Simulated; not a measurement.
A plane-wave DFT run (scalar-relativistic PAW potentials unless the input names others): input and command.

```yaml
crystal:
  lattice:
    - [4.2500008807, 0.0, 0.0]
    - [-2.1250004404, 3.6806087288, 0.0]
    - [0.0, 0.0, 5.456]
  atoms:
    - { symbol: Pt, position: [0.3333333333, 0.6666666667, 0.25], spin: 0.2 }
    - { symbol: Pt, position: [0.6666666667, 0.3333333333, 0.75], spin: 0.2 }
    - { symbol: Pb, position: [0.0, 0.0, 0.0], spin: 0.2 }
    - { symbol: Pb, position: [0.0, 0.0, 0.5], spin: 0.2 }
basis:
  ecutwfc: 420
  ecutrho_ratio: 8
kpoints:
  mp_grid: { grid: [12, 12, 8] }
hamiltonian:
  xc: pbe
scf:
  occupations: { method: gaussian, width: 0.1 }
output:
  forces: true
  eigenvalues: true
  stress: true
magnetization:
  spin_polarized: true
```

```bash
dft run input.yaml --threads 1 --pin off --max-ram 2560MiB --backend cpu --events-out ev --progress --plain --runs-dir out
```

Abridged log:
```
Pseudopotentials: kind: paw
Pseudopotential: Pt, paw, valence charge 18, recommended cutoff 420 eV (normal)
Pseudopotential: Pb, paw, valence charge 14, recommended cutoff 420 eV (normal)
Functional definition: PBE
Crystal: 4 atoms, lattice volume = 85.346 Å³
Basis set: ecut = 420 eV, 1657 PW (Γ), exchange–correlation on 90×90×108 points (8 copies of the dense FFT grid, shifted against one another)
Bands: 39, of which v1, the nominal top of the filled ones, is band 32 counted from 1 (31 counted from 0)
Symmetry: 24 space group operations
Space group: P63/mmc (ITA 194), of the structure as read, at distance tolerance 4.4e-5 Å
Magnetic group: BNS 194.263 (UNI 1493), of the structure as read, at distance tolerance 4.4e-5 Å
k-points: 95 of 1152
Initial density: superposition of atomic densities (chi_scale 0.1, normalization cell)
Starting moments: Σ|m| = 0.8 μB on 4 of 4 sites
Initial wavefunctions: pseudopotential atomic-orbital guess
Functional: x = pbe(κ = 0.804, μ = 0.21951497), c = pbe(β = 0.06672455)
SCF iter   1: F=—  HF=-48856.553344 eV  |F-HF|=—  |Δ(HF+E_count)|=         —  Δρ=1.96e-2 (↑1.96e-2 ↓1.46e-2) dr2=7.06e-1  dr2_m=3.13e-2  M=0.087 μB ∫|m|=0.094 μB  β_m=0.30  ethr=1.10e-3  ⟨swp⟩=1.3  Hψ=40757  notcnv=0
Mixer restart at iter 1: flushing history
spin=Collinear: Kerker preconditioning applied to the charge; magnetization (m = ρ↑ − ρ↓) channel mixes plain (no charge-response kernel on spin).
SCF iter   2: F=—  HF=-48856.612466 eV  |F-HF|=—  |Δ(HF+E_count)|=   5.91e-2  Δρ=1.38e-2 (↑1.38e-2 ↓1.09e-2) dr2=3.42e-1  dr2_m=1.61e-2  M=0.067 μB ∫|m|=0.073 μB  β_m=0.64  ethr=1.10e-3  ⟨swp⟩=2.0  Hψ=8725  notcnv=0
SCF iter   3: F=—  HF=-48856.796513 eV  |F-HF|=—  |Δ(HF+E_count)|=   1.84e-1  Δρ=2.72e-3 (↑2.66e-3 ↓2.72e-3) dr2=1.40e-2  dr2_m=1.49e-4  M=0.010 μB ∫|m|=0.011 μB  β_m=0.82  ethr=5.35e-4  ⟨swp⟩=2.9  Hψ=14219  notcnv=0
SCF iter   4: F=—  HF=-48856.799791 eV  |F-HF|=—  |Δ(HF+E_count)|=   3.28e-3  Δρ=7.80e-4 (↑6.74e-4 ↓7.80e-4) dr2=1.86e-3  dr2_m=6.33e-6  M=-0.001 μB ∫|m|=0.001 μB  β_m=0.91  ethr=2.18e-5  ⟨swp⟩=2.3  Hψ=11996  notcnv=0  defer=5
SCF iter   5: F=—  HF=-48856.799797 eV  |F-HF|=—  |Δ(HF+E_count)|=   5.75e-6  Δρ=1.55e-4 (↑1.52e-4 ↓1.55e-4) dr2=8.31e-5  dr2_m=6.72e-7  M= 0.000 μB ∫|m|=0.000 μB  β_m=0.95  ethr=2.90e-6  ⟨swp⟩=2.1  Hψ=12844  notcnv=0  defer=5
SCF iter   6: F=—  HF=-48856.799859 eV  |F-HF|=—  |Δ(HF+E_count)|=   6.24e-5  Δρ=6.25e-5 (↑6.25e-5 ↓6.19e-5) dr2=1.97e-5  dr2_m=6.98e-9  M= 0.000 μB ∫|m|=0.000 μB  β_m=0.98  ethr=1.30e-7  ⟨swp⟩=2.1  Hψ=10088  notcnv=0  defer=5
SCF iter   7: F=—  HF=-48856.799875 eV  |F-HF|=—  |Δ(HF+E_count)|=   1.63e-5  Δρ=2.49e-5 (↑2.28e-5 ↓2.49e-5) dr2=3.33e-6  dr2_m=3.89e-9  M=0.000 μB ∫|m|=0.000 μB  β_m=0.99  ethr=3.08e-8  ⟨swp⟩=2.0  Hψ=9819  notcnv=0  defer=5
SCF iter   8: F=—  HF=-48856.799877 eV  |F-HF|=—  |Δ(HF+E_count)|=   1.29e-6  Δρ=6.69e-6 (↑6.66e-6 ↓6.69e-6) dr2=2.22e-7  dr2_m=1.64e-11  M=0.000 μB ∫|m|=0.000 μB  β_m=0.99  ethr=5.20e-9  ⟨swp⟩=2.0  Hψ=9947  notcnv=0  defer=5
SCF iter   9: F=—  HF=-48856.799877 eV  |F-HF|=—  |Δ(HF+E_count)|=   8.61e-8  Δρ=2.46e-6 (↑2.41e-6 ↓2.46e-6) dr2=1.95e-8  dr2_m=6.23e-12  M=0.000 μB ∫|m|=0.000 μB  β_m=1.00  ethr=3.47e-10  ⟨swp⟩=2.0  Hψ=11874  notcnv=0  defer=5
SCF iter  10: F=-48856.799877 eV  HF=-48856.799877 eV  |F-HF|=5.75e-10  |Δ(HF+E_count)|=   5.56e-9  Δρ=6.77e-7 (↑6.66e-7 ↓6.77e-7) dr2=1.85e-9  dr2_m=5.01e-13  M= 0.000 μB ∫|m|=0.000 μB  ethr=3.04e-11  ⟨swp⟩=6.3  Hψ=30853  notcnv=0
SCF 1 converged in 10 iterations: F = -48856.799877 eV  dr2 = 1.85e-9
WARN: the starting moments were not kept: the SCF closed with an absolute magnetisation of 6.4e-7 μB, where they sum to 0.8 μB in size (4 sites). That is at most 0.1 of that sum. Measured as dr2_m measures the in/out step, that magnetisation stands 3.9e-14 eV from none, at or under the dr2_threshold of 1.0e-7 eV: it is no larger than a step whose dr2_m would equal this threshold. The system may hold no moment; this SCF shows only that its start led to no more than that. To try another start: raise the starting moments (crystal.atoms[].spin, magnetization.per_species, magnetization.initial_magn ...
SCF converged after 10 iterations
Magnetization:  0.0000 μB (32.0000 up, 32.0000 down)
Absolute magnetization: 0.0000 μB (∫|ρ↑−ρ↓|, with the PAW one-centre terms)
Spin contamination: 0.0000 ħ² per cell (⟨S²⟩ above its minimum at these occupations)
Per-site moments (μB) at R_I (Å): [(-1.74626640e-7, 1.15804052), (-1.74626640e-7, 1.15804052), (-7.92061102e-9, 1.1253), (-7.92061085e-9, 1.1253)]
Free energy (F): -48856.799877 eV
Harris-Foulkes:  -48856.799877 eV  (|F-HF|=5.75e-10)
Internal energy: -48856.788738 eV  (E = F + TS)
E sigma→0 (E₀):  -48856.794307 eV
Entropy (-TS):   -0.011139 eV (-2.785 meV/atom)
Fermi energy:    15.849369 eV
--- Forces (eV/Å), atoms counted from 1 ---
  atom   1  Pt     0.00000000     0.00000000     0.00000000
  atom   2  Pt     0.00000000     0.00000000     0.00000000
  atom   3  Pb     0.00000000     0.00000000     0.00000000
  atom   4  Pb     0.00000000     0.00000000     0.00000000
--- Stress (GPa, compression-positive) ---
        6.825850       0.000000       0.000000
        0.000000       6.825850       0.000000
        0.000000       0.000000      33.534409
  P = ⅓ Tr σ = 15.7287 GPa (157.287 kbar)
```

Apart from outputs and empty bands, the input differs from a reference run on usual settings in basis.ecutrho_ratio: not typed → 8; magnetization: not typed → {"spin_polarized": true} (small starting moments). The reference, at the same geometry (not necessarily relaxed), gave pressure 15.73 GPa, largest force 0.000 eV/Å, no gap on the mesh. This run converged in 10 SCF iterations (reference: 6) with an energy at zero smearing within 0.01 meV/atom of the reference's, pressure 15.73 GPa, largest force 0.000 eV/Å, no gap on the mesh.

It took 30 s on 1 thread of Intel(R) Xeon(R) Platinum 8488C (Sapphire Rapids), on a shared host, peak memory 0.88 GiB.